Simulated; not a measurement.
# AlPt: the cost of one run

Method: DFT PBEsol, scalar-relativistic, plane waves, PAW.

2 further runs of the same task are left out: 2 set aside as unsound or not needed.

### Step 1. Starting point

The structure is cubic, space group P2_13 (No. 198). Conventional cell: a = 4.869 Å, b = 4.869 Å, c = 4.869 Å, α = 90.00°, β = 90.00°, γ = 90.00°. Al (site symmetry 3) has 7 Pt at 2.60 to 2.61 Å as nearest neighbours. Pt (site symmetry 3) has 7 Al at 2.60 to 2.61 Å as nearest neighbours.

Coordinates:

```
CELL_PARAMETERS angstrom
4.86850 0.00000 0.00000
0.00000 4.86850 0.00000
0.00000 0.00000 4.86850
ATOMIC_POSITIONS crystal
Al 0.84417 0.84417 0.84417
Al 0.65583 0.15583 0.34417
Al 0.34417 0.65583 0.15583
Al 0.15583 0.34417 0.65583
Pt 0.15398 0.15398 0.15398
Pt 0.34602 0.84602 0.65398
Pt 0.65398 0.34602 0.84602
Pt 0.84602 0.65398 0.34602
```

It goes back to an entry of the Materials Project, which need not be the stable form.

This cell was relaxed beforehand with the same method: volume 14.42 Å³/atom, gap on the mesh none (metal).

### Step 2. The reference cell

Reference values: F = -51641.8619 eV; pressure 0.02 GPa; largest force 0.003 eV/Å; gap on the mesh none (metal). It was computed beforehand with the settings of the runs below.

### Step 3. The scan: a frozen normal mode

Mode 10 of the phonon run on this cell, counted from the lowest, is frozen in: each atom moves by x times its row below, so x is the largest displacement.

```
atom      ux      uy      uz
 Al1  -0.174  -0.461  -0.053
 Al2   0.120   0.453  -0.028
 Al3   0.173  -0.458  -0.045
 Al4  -0.121   0.456  -0.036
 Pt5  -0.114  -0.993  -0.007
 Pt6   0.000   0.993   0.018
 Pt7   0.114  -0.992   0.011
 Pt8   0.000   0.994   0.000
```

### Step 4. At x = -0.120 Å

Contents of input.yaml:

```yaml
crystal:
  lattice:
    - [4.8685043982, 0.0, 0.0]
    - [0.0, 4.8685043982, 0.0]
    - [0.0, 0.0, 4.8685043982]
  atoms:
    - { symbol: Al, position: [0.848452863, 0.8555238533, 0.8454716655] }
    - { symbol: Al, position: [0.6528600941, 0.1446547199, 0.3448541281] }
    - { symbol: Al, position: [0.3399082732, 0.6671157939, 0.1569275096] }
    - { symbol: Al, position: [0.1588140905, 0.332933612, 0.6567113323] }
    - { symbol: Pt, position: [0.1567983608, 0.1784691655, 0.1541448554] }
    - { symbol: Pt, position: [0.3460147454, 0.8215401743, 0.6535465996] }
    - { symbol: Pt, position: [0.6511648207, 0.3704784361, 0.845743019] }
    - { symbol: Pt, position: [0.846017188, 0.629480693, 0.346017188] }
basis:
  ecutwfc: 420
kpoints:
  mp_grid: { grid: [8, 8, 8] }
hamiltonian:
  xc: pbesol
scf:
  occupations: { method: gaussian, width: 0.15 }
output:
  forces: true
  stress: true
  eigenvalues: true
```

Started as:

```bash
dft run input.yaml --threads 2 --pin off --max-ram 5120MiB --backend cpu --events-out ev --progress --plain --runs-dir out
```

What time and memory should one allow on 2 threads of Arm Neoverse N1, shared host?

About 2 min, with a peak of 1.1 GiB.
